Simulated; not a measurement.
Runs of the program on CaNi2. The structure is cubic, space group Fd-3m (No. 227). The conventional cell has a = 7.125 Å, b = 7.125 Å, c = 7.125 Å, α = 90.00°, β = 90.00°, γ = 90.00°. Ni (site symmetry -3m) is surrounded by 6 Ni at 2.52 Å. Ca (site symmetry -43m) is surrounded by 12 Ni at 2.95 Å and 4 Ca at 3.09 Å. The cell is a database's computed one.

```tsv
task	level	cell	cutoff (eV)	pressure (GPa)	moment (μB)	relaxed volume (Å³/atom)
relaxation of cell and atoms	RPBE	relaxed	420	0.0	0.00	16.17
relaxation of cell and atoms	PBEsol	relaxed	420	0.0	0.00	14.70
relaxation of cell and atoms	r2SCAN	relaxed	500	0.0	(b)	15.04
relaxation of cell and atoms	rPW86-PBE+rVV10	relaxed	420	0.0	0.00	(a)
relaxation of cell and atoms	BLYP	relaxed	420	0.0	0.00	16.20
```

Alike in all rows: potentials or basis built-in PAW; spin collinear, ferromagnetic start; k mesh 7 × 7 × 7; smearing fermi-dirac 0.05 eV.

**Question.** Fill in the values left out.

**Answer.** (a) 15.60; (b) 0.73.

Caveats: the plane-wave basis is chosen anew once the cell has moved, so the energies of steps on either side of that aren't comparable; the PAW data sets come from PBE, with cores solved anew for the run's functional, which leaves a small shift of forces and pressure; the starting moments weren't kept (some runs); the magnetic or orbital state may not be the lowest (some runs).

Runs at the PBE level aren't shown here.

Cost: 5 timed runs behind this (inputs of 6 atoms) took 17 to 54 s of wall time each (median 32 s), on 2 threads of AMD EPYC 7R43 (Zen 3) or Intel Xeon 6975P-C (Granite Rapids). Of these: PBEsol cell relaxation, 17 s; BLYP cell relaxation, 32 s; RPBE cell relaxation, 42 s; r2SCAN cell relaxation, 54 s. Each time covers all that its run computed. The hosts were shared, and the program was a development build.
